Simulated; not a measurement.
Theory: DFT PBE, scalar-relativistic, plane waves, PAW. All cells share a 420 eV cutoff and Γ-centred k meshes spaced at most about 0.3 Å⁻¹ (2π included). No spin polarisation.

These are static total energies at zero pressure.

Compare these two cells of CaSe, each relaxed at this level.

A.

Space group Fm-3m (No. 225). a = 5.958 Å, b = 5.958 Å, c = 5.958 Å, α = 90.00°, β = 90.00°, γ = 90.00°
| atom | site | symmetry | x | y | z |
| --- | --- | --- | --- | --- | --- |
| Ca | 4a | m-3m | 0.0000 | 0.0000 | 0.0000 |
| Se | 4b | m-3m | 0.5000 | 0.0000 | 0.0000 |

B.

Space group Pm-3m (No. 221). a = 3.650 Å, b = 3.650 Å, c = 3.650 Å, α = 90.00°, β = 90.00°, γ = 90.00°
```
atom  site  symmetry       x       y       z
  Ca    1a      m-3m  0.0000  0.0000  0.0000
  Se    1b      m-3m  0.5000  0.5000  0.5000
```

Question: Which would you expect to be lower, and how large is the difference?

Answer: A is lower, by 0.34 eV/atom. A has the rock salt type, space group Fm-3m (No. 225), 26.4 Å³/atom and a gap of 2.08 eV on its mesh; B has the caesium chloride type, space group Pm-3m (No. 221), 24.3 Å³/atom and a gap of 0.79 eV. Counting Se atoms around Ca (those within 1.25 times the shortest such distance or 1.15 times the sum of covalent radii), A has Ca 6 and B has Ca 8. The lower one is the more open, so pressure narrows the difference. Origin: A, reached from a cell as deposited in COD, among other starts; B, invented.

Kohn–Sham gaps at this level usually fall short of measured ones. Cells relaxed within their symmetry can be saddle points.
